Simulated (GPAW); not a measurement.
# MoP (P-6m2) in GPAW: further runs, part 2 of 3

GPAW 26.7.0. The steps go on from the part before.

## Step 4: Band structure, LDA, spin-orbit coupling, no magnetisation

File run.py:

```python
import numpy as np
from ase import Atoms
from ase.dft.bandgap import bandgap
from ase.io import write
from ase.units import GPa
from gpaw import GPAW, PW
from gpaw.spinorbit import soc_eigenstates

atoms = Atoms(['Mo', 'P'],
              cell=[[3.223, 0.0, 0.0],
                    [-1.6115, 2.7911998764, 0.0],
                    [0.0, 0.0, 3.191]],
              scaled_positions=[[0.0, 0.0, 0.0],
                                [0.3333333333, 0.6666666667, 0.5]],
              pbc=True)

calc = GPAW(mode=PW(600),
            xc='LDA',
            kpts={'size': (7, 7, 6), 'gamma': True},
            occupations={'name': 'fermi-dirac', 'width': 0.05},
            nbands=20,
            convergence={'density': 1e-05, 'energy': 1e-05},
            maxiter=150,
            txt='gpaw.txt')
atoms.calc = calc
energy = atoms.get_potential_energy()
forces = atoms.get_forces()
stress = atoms.get_stress()
calc.write('gs.gpw')
write('result.traj', atoms)
print(f'Energy: {energy:.6f} eV')
print('Forces (eV/A):')
print(forces.round(4))
print('Stress (GPa):', (stress / GPa).round(3))
print('Fermi level:', round(calc.get_fermi_level(), 4), 'eV')
print(f'Gap: {bandgap(calc)[0]:.4f} eV, direct: {bandgap(calc, direct=True)[0]:.4f} eV')

path = atoms.cell.bandpath('GMKGALHA,LM,KH', npoints=80, eps=1e-4)
bs_calc = calc.fixed_density(kpts=path, symmetry='off', nbands=30,
                             convergence={'bands': 'CBM+6.0', 'eigenstates': 1e-6}, txt='bands.txt')
bs = bs_calc.band_structure()
bs.write('bs.json')
print(f'Gap on the path: {bandgap(bs_calc)[0]:.4f} eV')

soc = soc_eigenstates(bs_calc, theta=90, phi=45)
np.savetxt('soc_bands.dat', soc.eigenvalues(), fmt='%.4f')
mesh = soc_eigenstates('gs.gpw', theta=90, phi=45)
np.savetxt('soc_mesh.dat', mesh.eigenvalues(), fmt='%.4f')
print('Fermi level with spin-orbit coupling:', round(mesh.fermi_level, 4), 'eV')
```

Potentials or basis: the program's PAW data sets (release 1.2.1) made for this functional, pw.

Command:

```sh
$ OMP_NUM_THREADS=1 python run.py
```

gpaw.txt:

```text
__  _  _
 | _ |_)|_||  |
 |__||  | ||/\| - 26.7.0

Input parameters:
  mode=PW(ecut=600.0),
  convergence={'density': 1e-05, 'energy': 1e-05},
  kpts=MonkhorstPack(size=(7, 7, 6), gamma=True),
  maxiter=150,
  nbands=20,
  occupations=Occupations(name='fermi-dirac', width=0.05),
  xc=XC(name='LDA')

Diagonalizing LCAO Hamiltonian
Converting LCAO to pw mode

         P

       Mo

Atoms  # Å, Bohr magnetons
|   | symbol |         x |        y |        z |    initial magnetic moments |
|---|--------|-----------|----------|----------|-----------------------------|
| 0 |     Mo |  0.000000 | 0.000000 | 0.000000 | ( 0.0000,  0.0000,  0.0000) |
| 1 |      P | -0.000000 | 1.860800 | 1.595500 | ( 0.0000,  0.0000,  0.0000) |

Unit cell  # Å
| periodic |         x |        y |        z |  lengths |     angles |
|----------|-----------|----------|----------|----------|------------|
|      yes |  3.223000 | 0.000000 | 0.000000 | 3.223000 |  90.000000 |
|      yes | -1.611500 | 2.791200 | 0.000000 | 3.223000 |  90.000000 |
|      yes |  0.000000 | 0.000000 | 3.191000 | 3.191000 | 120.000000 |

Number of symmetries: 12
Symmetry operations  # r_c * U_cc + t_c -> r_c
|    | kind |            matrix            |
|----|------|------------------------------|
|  0 |  σ   |  1, 1, 0,  0,-1, 0,  0, 0, 1 |
|  1 |  C2  |  1, 1, 0,  0,-1, 0,  0, 0,-1 |
|  2 |  E   |  1, 0, 0,  0, 1, 0,  0, 0, 1 |
|  3 |  σ   |  1, 0, 0,  0, 1, 0,  0, 0,-1 |
|  4 |  C3  |  0, 1, 0, -1,-1, 0,  0, 0, 1 |
|  5 |  S3  |  0, 1, 0, -1,-1, 0,  0, 0,-1 |
|  6 |  σ   |  0,-1, 0, -1, 0, 0,  0, 0, 1 |
|  7 |  C2  |  0,-1, 0, -1, 0, 0,  0, 0,-1 |
|  8 |  σ   | -1, 0, 0,  1, 1, 0,  0, 0, 1 |
|  9 |  C2  | -1, 0, 0,  1, 1, 0,  0, 0,-1 |
| 10 |  C3  | -1,-1, 0,  1, 0, 0,  0, 0, 1 |
| 11 |  S3  | -1,-1, 0,  1, 0, 0,  0, 0,-1 |

BZ-sampling:
  Number of BZ points: 294
  Number of IBZ points: 32

  Monkhorst-Pack size: [7, 7, 6]
  Monkhorst-Pack shift: [0.0, 0.0, 0.08333333333333333]

K-points  # in reciprocal-cell coordinates
|     |                                coordinates |     weight |
|-----|--------------------------------------------|------------|
|   0 | (  0.00000000,   0.00000000,   0.00000000) | 0.00340136 |
|   1 | (  0.00000000,   0.00000000,   0.16666667) | 0.00680272 |
|   2 | (  0.00000000,   0.00000000,   0.33333333) | 0.00680272 |
|   3 | (  0.00000000,   0.00000000,   0.50000000) | 0.00340136 |
|   4 | (  0.14285714,   0.00000000,   0.00000000) | 0.02040816 |
|   5 | (  0.14285714,   0.00000000,   0.16666667) | 0.04081633 |
|   6 | (  0.14285714,   0.00000000,   0.33333333) | 0.04081633 |
|   7 | (  0.14285714,   0.00000000,   0.50000000) | 0.02040816 |
|   8 | (  0.28571429,  -0.14285714,   0.00000000) | 0.02040816 |
|   9 | (  0.28571429,  -0.14285714,   0.16666667) | 0.04081633 |
| ... |                                            |            |
|  31 | (  0.42857143,   0.42857143,   0.50000000) | 0.02040816 |

Plane wave coefficients: 972
Cutoff: 600.0 eV

Spin-components: 1 (collinear spins)
Bands:           20
Projectors:      11
Spin-degeneracy: 2
Datatype:        complex128

Parallelization:
  kpt:    1
  domain: 1
  band:   1

Density:
  Valence electrons: 19.0
  Components: 1
  Grid points: [20 20 20]
  Charge: 0.0  # |e|

Potential:
  Grid points: [20 20 20]

species:
  Mo:
    name:    Molybdenum
    Z:       42.0
    valence: 14
    core:    28
    charge:  0.0  # [|e|]
    compensation charges:
      type: gauss
      rc: 0.38  # [Å]
      lmax: 2
    cutoffs:
      filter: 2.16  # [Å]
      core: 1.42  # [Å]
    projectors
    | kind |    occ | energy [eV] | rcut [Å] |
    |------|--------|-------------|----------|
    |   4s |  2.000 |     -64.384 |    1.238 |
    |   5s |  1.000 |      -4.319 |    1.238 |
    |   4p |  6.000 |     -38.595 |    1.296 |
    |   5p |  0.000 |      -1.161 |    1.296 |
    |   4d |  5.000 |      -3.933 |    1.296 |
    |    d |        |      23.278 |    1.296 |

    Using partial waves for Mo as LCAO basis

  P:
    name:    Phosphorus
    Z:       15.0
    valence: 5
    core:    10
    charge:  0.0  # [|e|]
    compensation charges:
      type: gauss
      rc: 0.30  # [Å]
      lmax: 2
    cutoffs:
      filter: 1.69  # [Å]
      core: 1.81  # [Å]
    projectors
    | kind |    occ | energy [eV] | rcut [Å] |
    |------|--------|-------------|----------|
    |   3s |  2.000 |     -14.015 |    0.953 |
    |   3p |  3.000 |      -5.596 |    0.953 |
    |    s |        |      13.197 |    0.953 |
    |    p |        |      21.615 |    0.953 |
    |    d |        |       0.000 |    0.953 |

    Using partial waves for P as LCAO basis

Reference energy: -119292.418845  # eV

eigensolver:
  PPCG
  Converge bands: occupied
  niter=2

density mixing:
  MSR1-Mixer
  Pratt-step length: 0.05
  Maximum mixing coefficient: 0.75
  Old densities: 10
  SVD Regularization: 0.005
  Good broyden scale: 1.0
  Trust region scale: 1.0
  Backstep threshold: 4.0
  History deletion threshold: 6.0
  Fourier metric: weight=20.0, sigma=0.015

occupation numbers:
  Fermi-Dirac:
    width: 0.0500  # eV

poisson solver:
  ecut: 4800.0  # eV

xc functional:
  name: None

convergence criteria:
- Maximum integral of absolute [dens]ity change: 1e-05 electrons / valence electron
- Maximum [total energy] change in last 3 cyles: 1e-05 eV / valence electron
- Maximum integral of absolute [eigenst]ate change: 4e-08 eV^2 / valence electron
maximum number of iterations: 150

SCF iterations
|iter     | |      energy | eigst |  dens |
|---------|-|-------------|-------|-------|
|iter:   1| |  -21.265977 | +0.52 |       |
|iter:   2| |  -20.930479 | -1.92 | -0.99 |
|iter:   3| |  -20.103212 | -1.31 | -1.06 |
|iter:   4| |  -20.086377 | -2.84 | -1.65 |
|iter:   5| |  -20.084058 | -3.45 | -1.92 |
|iter:   6| |  -20.083906 | -4.72 | -2.57 |
|iter:   7| |  -20.083911c| -6.10 | -3.40 |
|iter:   8| |  -20.083910c| -7.59c| -4.12 |
|iter:   9| |  -20.083910c| -7.71c| -4.93 |
|iter:  10| |  -20.083910c| -8.94c| -5.51c|

Converged in 10 steps
Energy contributions relative to reference atoms: (reference = -119292.418845)

Energy contributions:
  Kinetic:          -5.095282
  Coulomb:           1.606443
  Zero:             -0.287418
  External:          0.000000
  Xc:              -16.303080
  Entropy:          -0.009146
  Spinorbit:         0.000000
  ----------------------------
  Free energy:     -20.088483
  Extrapolated:    -20.083910

dipole moment: (-7.872365, -9.351999, -11.915758)  # |e|*Ang

Fermi level: 12.115
Eigenvalues  # (at kpt = [0.000, 0.000, 0.000])
| band index |      eig [eV] | occ [0-2] |
|------------|---------------|-----------|
|          0 |       -48.886 |     2.000 |
|          1 |       -23.148 |     2.000 |
|          2 |       -22.904 |     2.000 |
|          3 |       -22.904 |     2.000 |
|          4 |        -1.667 |     2.000 |
|          5 |         8.029 |     2.000 |
[... 9 lines left out ...]
|         15 |        21.147 |     0.000 |
|         16 |        21.147 |     0.000 |
|        ... |               |           |
|         19 |        30.459 |     0.000 |

No gap
No difference between direct/indirect transitions

Forces  # eV/Ang
|       x |       y |       z |
|---------|---------|---------|
| 0.00000 | 0.00000 | 0.00000 |  # Mo   0
| 0.00000 | 0.00000 | 0.00000 |  # P    1

Stress tensor  # eV/Ang^3
|        x |        y |        z |
|----------|----------|----------|
| 0.039227 | 0.000000 | 0.000000 |
| 0.000000 | 0.039227 | 0.000000 |
| 0.000000 | 0.000000 | 0.059807 |

# Writing to gs.gpw (mode='')
```

bands.txt:

```text
Diagonalizing LCAO Hamiltonian
Converting LCAO to pw mode
convergence criteria:
- Maximum integral of absolute [eigenst]ate change: 1e-06 eV^2 / valence electron
maximum number of iterations: 150

SCF iterations
|iter     | |      energy | eigst |  dens |
|---------|-|-------------|-------|-------|
|iter:   1| |             | +0.59 |       |
[... 84 lines left out ...]
         [0.33333333, 0.33333333, 0.11111111],
         [0.33333333, 0.33333333, 0.16666667],
         [0.33333333, 0.33333333, 0.22222222],
         [0.33333333, 0.33333333, 0.27777778],
         [0.33333333, 0.33333333, 0.33333333],
         [0.33333333, 0.33333333, 0.38888889],
         [0.33333333, 0.33333333, 0.44444444],
         [0.33333333, 0.33333333, 0.5       ]])),
  maxiter=150,
  nbands=30,
  occupations=Occupations(name='fermi-dirac', width=0.05),
  symmetry=Symmetry(point_group=False, time_reversal=False),
  xc=XC(name='LDA')
```

Results:

* Free energy: -20.0885 eV
* Pressure: -7.4 GPa
* Band gap along the path: none (metal or under the smearing width)

Levels at the corners of the path, in eV from the Fermi level:
| point | band 16 | band 17 | band 18 | band 19 | band 20 | band 21 |
| --- | --- | --- | --- | --- | --- | --- |
| Γ | -3.15 | -0.62 | -0.62 | 0.31 | 0.31 | 0.41 |
| M | -3.64 | -1.17 | -1.17 | -0.33 | -0.33 | 1.78 |
| K | -3.61 | -1.46 | -1.38 | -0.07 | 0.08 | 0.71 |
| Γ | -3.15 | -0.62 | -0.62 | 0.31 | 0.31 | 0.41 |
| A | -2.58 | -1.65 | -1.65 | -1.51 | -1.51 | 1.34 |
| L | -4.30 | -0.94 | -0.94 | 1.49 | 1.49 | 1.84 |
| H | -3.13 | -1.24 | -1.19 | 1.54 | 1.55 | 3.31 |
| A | -2.58 | -1.65 | -1.65 | -1.51 | -1.51 | 1.34 |
| L | -4.30 | -0.94 | -0.94 | 1.49 | 1.49 | 1.84 |
| M | -3.64 | -1.17 | -1.17 | -0.33 | -0.33 | 1.78 |
| K | -3.61 | -1.46 | -1.38 | -0.07 | 0.08 | 0.71 |
| H | -3.13 | -1.24 | -1.19 | 1.54 | 1.55 | 3.31 |

Caveat: spin-orbit coupling was added after a scalar SCF, so levels and gaps hold it while energy, forces, pressure and moments don't; this program's spin-orbit splittings come out too wide for heavy elements.

(Continued in part 3 of 3.)
